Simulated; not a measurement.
# Cu3Au (Auricupride) (Pm-3m): reference runs

How does Cu3Au (Auricupride) come out in PBE? The cell is run as given and disturbed.

All numbers are computed with an electronic-structure code; they aren't measurements. Logs are shortened: lines on timing, memory, paths and dates and some standing lists are left out, and cuts for length are marked.

## Step 1: The structure

The structure is cubic, space group Pm-3m (No. 221). The conventional cell has a = 3.740 Å, b = 3.740 Å, c = 3.740 Å, α = 90.00°, β = 90.00°, γ = 90.00°. Au (site symmetry m-3m) is surrounded by 12 Cu at 2.64 Å. Cu (site symmetry 4/mmm) is surrounded by 4 Au at 2.64 Å and 8 Cu at 2.64 Å.

## Step 2: Single point, PBE

File input.yaml:

```yaml
crystal:
  lattice:
    - [3.74, 0.0, 0.0]
    - [0.0, 3.74, 0.0]
    - [0.0, 0.0, 3.74]
  atoms:
    - { symbol: Au, position: [0.0, 0.0, 0.0] }
    - { symbol: Cu, position: [0.5, 0.5, 0.0] }
    - { symbol: Cu, position: [0.5, 0.0, 0.5] }
    - { symbol: Cu, position: [0.0, 0.5, 0.5] }
hamiltonian:
  xc: pbe
  pseudopotentials: { kind: paw }
kpoints:
  mp_grid: { grid: [7, 7, 7] }
scf:
  occupations: { method: fermi_dirac, width: 0.05 }
output:
  forces: true
  stress: true
  eigenvalues: true
```

Potentials or basis: built-in PAW.

Command:

```
dft run input.yaml --threads 2 --pin off --max-ram 5120MiB --backend cpu --events-out ev --progress --plain --runs-dir out
```

Log:

```text
Warning: RAYON_NUM_THREADS=2 ignored (pool sized by the plan → 2); use --threads N
Engine: dft, aarch64-unknown-linux-gnu
Pseudopotentials: kind: paw
Pseudopotential: Au, paw, valence charge 19, recommended cutoff 420 eV (normal), Au.paw
Pseudopotential: Cu, paw, valence charge 19, recommended cutoff 420 eV (normal), Cu.paw
Functional definition: PBE
  parameter kappa = 0.804
  parameter beta = 0.06672455060314922
  exchange = pbe_x(kappa = kappa, mu = beta*pi^2/3)
  correlation = pbe_c(beta = beta)
Crystal: 4 atoms, lattice volume = 52.314 Å³
Basis set: ecut = 420 eV, 1021 PW (Γ), exchange–correlation on 50×50×50 points (8 copies of the dense FFT grid, shifted against one another)
Bands: 46, of which v1, the nominal top of the filled ones, is band 38 counted from 1 (37 counted from 0)
Symmetry: 48 space group operations
Space group: Pm-3m (ITA 221), of the structure as read, at distance tolerance 3.7e-5 Å
k-points: 20 of 343
Non-local potential: Au, projectors of the file, l = 0: 3, l = 1: 2, l = 2: 2, l = 3: 1
Non-local potential: Cu, projectors of the file, l = 0: 3, l = 1: 2, l = 2: 3, l = 3: 1
PAW form: soft (Blöchl's): semilocal exchange-correlation on the pseudo side does not see the compensation charge
PAW one-centre angular grid: Au, 590 points (default); XC on 64 Gauss nodes
PAW one-centre angular grid: Cu, 590 points (default); XC on 64 Gauss nodes
Initial density: superposition of atomic densities (neutral atoms: chi_scale 0, normalization atom), corrected by the library's trained network
Initial wavefunctions: pseudopotential atomic-orbital guess
Functional: x = pbe(κ = 0.804, μ = 0.2195149727645171), c = pbe(β = 0.06672455060314922)
SCF iter   1: F=—  HF=-33024.989845 eV  |F-HF|=—  |Δ(HF+E_count)|=         —  Δρ=1.46e-3  dr2=8.73e-4  ethr=1.77e-3  ⟨swp⟩=5.9  Hψ=3058  notcnv=0  defer=5
preconditioner: auto → Kerker (q_TF=auto, 2.904 Å⁻¹)  [metal: Δε(μ)=0.055 eV  Ē_g=10.621 eV  σ=0.050 eV  W_gap=0.26  n_scr=18 (ndim 8)  ℏωp=34.1 eV  f_vac=0.000  D(μ)=1.68/eV (n_scr^D=18)]
SCF iter   2: F=—  HF=-33024.990408 eV  |F-HF|=—  |Δ(HF+E_count)|=   5.63e-4  Δρ=7.75e-4  dr2=2.63e-4  ethr=1.15e-6  ⟨swp⟩=2.3  Hψ=1886  notcnv=0  defer=20
SCF iter   3: F=—  HF=-33024.990514 eV  |F-HF|=—  |Δ(HF+E_count)|=   1.06e-4  Δρ=3.89e-4  dr2=9.14e-5  ethr=3.46e-7  ⟨swp⟩=2.0  Hψ=1268  notcnv=0  defer=20
SCF iter   4: F=—  HF=-33024.990467 eV  |F-HF|=—  |Δ(HF+E_count)|=   4.65e-5  Δρ=1.19e-4  dr2=1.01e-5  ethr=1.20e-7  ⟨swp⟩=2.0  Hψ=1185  notcnv=0  defer=20
SCF iter   5: F=—  HF=-33024.990465 eV  |F-HF|=—  |Δ(HF+E_count)|=   2.36e-6  Δρ=3.53e-5  dr2=1.14e-6  ethr=1.33e-8  ⟨swp⟩=2.2  Hψ=1373  notcnv=0  defer=21
SCF iter   6: F=—  HF=-33024.990465 eV  |F-HF|=—  |Δ(HF+E_count)|=   1.49e-7  Δρ=1.48e-5  dr2=1.68e-7  ethr=1.50e-9  ⟨swp⟩=2.1  Hψ=1281  notcnv=0  defer=20
SCF iter   7: F=-33024.990465 eV  HF=-33024.990465 eV  |F-HF|=8.57e-9  |Δ(HF+E_count)|=   1.76e-8  Δρ=5.42e-6  dr2=1.51e-8  ethr=1.32e-10  ⟨swp⟩=7.7  Hψ=3503  notcnv=0
SCF 1 converged in 7 iterations: F = -33024.990465 eV  dr2 = 1.51e-8
SCF converged after 7 iterations
Free energy (F): -33024.990465 eV
Harris-Foulkes:  -33024.990465 eV  (|F-HF|=8.57e-9)
Internal energy: -33024.977644 eV  (E = F + TS)
E sigma→0 (E₀):  -33024.984054 eV
Entropy (-TS):   -0.012821 eV (-3.205 meV/atom)
Fermi energy:    18.151600 eV
--- Per-component energies (eV) ---
  E_band       = -1253.565572
  E_kinetic    = 1504.905472
  E_local      = -14015.284276  (includes V_loc(G=0)·N_el)
  E_nonlocal   = 1249.734491
  E_hartree    = 6178.707217
  E_xc         = -496.894158
  E_vxc        = -622.299789  (∫ρ·V_xc dr)
  E_paw        = -14701.036002  (= ΣΔE_a)
  E_vpaw       = -1728.041417  (= ΣTr[D̂ρ^β])
  E_aug_tail   = 0.002033  (compensation charges beyond the density's cutoff)
  E_ewald      = -12745.112420
  E_smearing   = -0.012821  (= −TS)
  E_closure    = 0.000000  (closes the sum)
  Σ components = -33024.990465   (vs F -33024.990465, Δ=0.00e0)
--- Forces (eV/Å), atoms counted from 1 ---
  atom   1  Au    -0.00000000     0.00000000     0.00000000
  atom   2  Cu     0.00000000    -0.00000000     0.00000000
  atom   3  Cu     0.00000000    -0.00000000     0.00000000
  atom   4  Cu     0.00000000     0.00000000     0.00000000
  max |Σ_I F_I| component: 1.99e-28 eV/Å
--- Stress (GPa, compression-positive) ---
        4.942641       0.000000       0.000000
       -0.000000       4.942641       0.000000
        0.000000      -0.000000       4.942641
  P = ⅓ Tr σ = 4.9426 GPa (49.426 kbar)
--- Band table (eV; the first three rows and the last of 20) ---
  k-point 0: bands = ["-94.2284", "-94.2200", "-94.2200", "-87.8440", "-51.6289", "-51.6289", "-51.6289", "-51.6012", "-51.6012", "-51.6012", "-51.5794", "-51.5794", "-51.5794", "-39.2675", "-39.2675", "-39.2675", "8.4710", "11.7545", "11.7545", "12.5948", "12.5948", "12.5948", "13.6129", "15.0779", "15.0779", "15.0779", "15.9491", "15.9491", "16.5469", "16.5892", "16.5892", "16.6972", "16.6972", "16.6972", "16.8426", "16.8426", "16.8426", "19.4277", "19.4277", "19.4277", "24.2497", "25.7690", "25.7690", "29.2069", "29.2069", "29.2069"]
  k-point 1: bands = ["-94.2280", "-94.2204", "-94.2200", "-87.8440", "-51.6275", "-51.6275", "-51.6265", "-51.6015", "-51.6015", "-51.6012", "-51.5819", "-51.5804", "-51.5804", "-39.2684", "-39.2675", "-39.2675", "8.7174", "11.8460", "11.8701", "12.6448", "12.6544", "12.6544", "13.6718", "15.0124", "15.1255", "15.1255", "15.8640", "15.9787", "16.3099", "16.3099", "16.4680", "16.4838", "16.5424", "16.6413", "16.6413", "16.6974", "16.8422", "18.1918", "20.1426", "20.1426", "24.6993", "25.6822", "27.0205", "28.8365", "28.9246", "28.9246"]
  k-point 2: bands = ["-94.2270", "-94.2214", "-94.2200", "-87.8440", "-51.6240", "-51.6240", "-51.6199", "-51.6026", "-51.6026", "-51.6014", "-51.5886", "-51.5828", "-51.5828", "-39.2703", "-39.2676", "-39.2676", "9.4185", "12.0700", "12.0853", "12.7683", "12.8146", "12.8146", "13.8202", "14.8540", "15.2042", "15.2042", "15.5658", "15.6286", "15.6286", "16.0596", "16.1822", "16.2375", "16.3470", "16.3470", "16.3600", "16.4538", "16.6977", "16.8414", "21.6194", "21.6194", "25.0708", "25.4651", "27.3912", "27.3912", "27.9501", "28.2350"]
  k-point 19: bands = ["-94.2231", "-94.2227", "-94.2227", "-87.8439", "-51.6393", "-51.6245", "-51.6244", "-51.6244", "-51.5855", "-51.5855", "-51.5850", "-51.5810", "-51.5810", "-39.2706", "-39.2705", "-39.2705", "11.7161", "11.7912", "11.7912", "12.8564", "13.6954", "13.6954", "14.9175", "15.0514", "15.0514", "15.2734", "15.2734", "15.3485", "15.9321", "16.0016", "16.0016", "16.3094", "16.5249", "16.5249", "16.5712", "16.6162", "16.6162", "17.7608", "17.7608", "17.8082", "21.1941", "22.5464", "22.5464", "23.3291", "35.5367", "35.5367"]
```

Wall time 1.5 s (2 threads of Arm Neoverse V1, shared host); peak memory 0.34 GiB.

Results:

```yaml
Free_energy: -33024.9905 eV
Pressure: 4.9 GPa
Band_gap_on_the_k_mesh: none (metal or under the smearing width)
```

Spin-orbit coupling is left out, which matters for the levels of Au.

## Step 3: Single point, PBE (atoms moved at random, drawn with an rms of 0.05 Å)

File input.yaml:

```yaml
crystal:
  lattice:
    - [3.74, 0.0, 0.0]
    - [0.0, 3.74, 0.0]
    - [0.0, 0.0, 3.74]
  atoms:
    - { symbol: Au, position: [-0.005625, 0.017953, -0.004209] }
    - { symbol: Cu, position: [0.503127, 0.50683, -0.00776] }
    - { symbol: Cu, position: [0.51021, 0.004889, 0.495585] }
    - { symbol: Cu, position: [0.012344, 0.498158, 0.49188] }
hamiltonian:
  xc: pbe
  pseudopotentials: { kind: paw }
kpoints:
  mp_grid: { grid: [7, 7, 7] }
scf:
  occupations: { method: fermi_dirac, width: 0.05 }
output:
  forces: true
  stress: true
  eigenvalues: true
  write_density: true
  write_potential: true
  elf: true
  volumetric_format: npy
```

Potentials or basis: built-in PAW.

Command:

```
dft run input.yaml --threads 2 --pin off --max-ram 5120MiB --backend cpu --events-out ev --progress --plain --runs-dir out
```

Log:

```text
Warning: RAYON_NUM_THREADS=2 ignored (pool sized by the plan → 2); use --threads N
[... 9 set-up lines as earlier in the session ...]
Crystal: 4 atoms, lattice volume = 52.314 Å³
Basis set: ecut = 420 eV, 1021 PW (Γ), exchange–correlation on 50×50×50 points (8 copies of the dense FFT grid, shifted against one another)
[... 41 lines left out ...]
  E_ewald      = -12741.155893
  E_smearing   = -0.012692  (= −TS)
  E_closure    = 0.000000  (closes the sum)
  Σ components = -33024.957993   (vs F -33024.957993, Δ=0.00e0)
--- Forces (eV/Å), atoms counted from 1 ---
  atom   1  Au     0.45732621    -0.59459086    -0.07802454
  atom   2  Cu    -0.10456404     0.21536186     0.01859445
  atom   3  Cu    -0.29233585    -0.06710987    -0.02133160
  atom   4  Cu    -0.06042222     0.44632911     0.08076083
  max |Σ_I F_I| component: 9.76e-6 eV/Å
--- Stress (GPa, compression-positive) ---
        5.207636       0.011688       0.016567
        0.011688       5.224527       0.089371
        0.016567       0.089371       5.564965
  P = ⅓ Tr σ = 5.3324 GPa (53.324 kbar)
--- Band table (eV; the first three rows and the last of 172) ---
  k-point 0: bands = ["-94.2292", "-94.2213", "-94.2197", "-87.8451", "-51.6302", "-51.6298", "-51.6290", "-51.6029", "-51.6018", "-51.6012", "-51.5805", "-51.5798", "-51.5795", "-39.2706", "-39.2691", "-39.2684", "8.4706", "11.7489", "11.7529", "12.5876", "12.5930", "12.5935", "13.6124", "15.0693", "15.0708", "15.0845", "15.9412", "15.9480", "16.5432", "16.5778", "16.5815", "16.6933", "16.6960", "16.6969", "16.8262", "16.8387", "16.8445", "19.4307", "19.4446", "19.4480", "24.2448", "25.7450", "25.7626", "29.2195", "29.2313", "29.2492"]
  k-point 1: bands = ["-94.2288", "-94.2217", "-94.2197", "-87.8451", "-51.6287", "-51.6278", "-51.6274", "-51.6035", "-51.6023", "-51.6011", "-51.5830", "-51.5807", "-51.5804", "-39.2714", "-39.2691", "-39.2685", "8.7171", "11.8436", "11.8638", "12.6282", "12.6477", "12.6648", "13.6719", "15.0041", "15.1163", "15.1333", "15.8484", "15.9748", "16.2803", "16.2915", "16.4823", "16.5019", "16.5443", "16.6371", "16.6472", "16.6980", "16.8413", "18.1941", "20.1517", "20.1530", "24.6889", "25.6582", "27.0190", "28.8527", "28.9423", "28.9489"]
  k-point 2: bands = ["-94.2277", "-94.2227", "-94.2198", "-87.8451", "-51.6249", "-51.6240", "-51.6209", "-51.6053", "-51.6038", "-51.6010", "-51.5898", "-51.5828", "-51.5826", "-39.2733", "-39.2692", "-39.2686", "9.4185", "12.0658", "12.0798", "12.7498", "12.8068", "12.8163", "13.8224", "14.8466", "15.1920", "15.2033", "15.4952", "15.6233", "15.6843", "16.0543", "16.1905", "16.2420", "16.3524", "16.3571", "16.3709", "16.4535", "16.6979", "16.8420", "21.6173", "21.6195", "25.0539", "25.4367", "27.3954", "27.4192", "27.9664", "28.2548"]
  k-point 171: bands = ["-94.2266", "-94.2221", "-94.2215", "-87.8451", "-51.6261", "-51.6158", "-51.6152", "-51.6115", "-51.6040", "-51.5983", "-51.5944", "-51.5856", "-51.5847", "-39.2732", "-39.2715", "-39.2693", "10.7924", "11.9991", "12.4801", "12.7625", "12.9238", "13.2918", "14.0134", "14.5783", "14.7480", "14.8437", "15.0221", "15.3406", "15.4994", "15.7296", "15.7879", "15.9689", "16.0184", "16.2722", "16.4631", "16.5106", "16.5714", "16.6165", "21.7026", "21.9564", "23.2561", "23.6915", "27.9693", "28.2498", "29.4060", "29.7222"]
```

v_z.tsv:

```text
# z_ang	v_es[eV]	v_tot[eV]
# format = dft-planar-average/11
# xc	pbe
# density_cutoff_ev	1680
# datasets	Au=:simpson_from_first_knot:soft	Cu=:simpson_from_first_knot:soft
# lattice	3.740000000	0.000000000	0.000000000
# lattice	0.000000000	3.740000000	0.000000000
# lattice	0.000000000	0.000000000	3.740000000
# sites	4
# site	79	-0.021037500	0.067144220	-0.015741660
# site	29	1.881694980	1.895544200	-0.029022400
# site	29	1.908185400	0.018284860	1.853487900
# site	29	0.046166560	1.863110920	1.839631200
0.000000	2.456367e0	-1.227580e1
0.149600	3.140707e0	-1.132968e1
0.299200	4.907495e0	-8.957083e0
0.448800	7.688918e0	-5.358148e0
0.598400	1.107248e1	-1.085249e0
0.748000	1.417951e1	2.841718e0
[... 17 lines left out ...]
3.440800	4.259126e0	-9.808876e0
3.590400	2.818997e0	-1.176858e1
```

Wall time 32 s (2 threads of Arm Neoverse V1, shared host); peak memory 0.54 GiB.

Results:

- Free energy: -33024.9580 eV
- Pressure: 5.3 GPa
- Largest force: 0.754 eV/Å
- Band gap on the k mesh: none (metal or under the smearing width)

Forces in eV/Å, atoms in the order of the input:
```
Au   0.457 -0.595 -0.078
Cu  -0.105  0.215  0.019
Cu  -0.292 -0.067 -0.021
Cu  -0.060  0.446  0.081
```
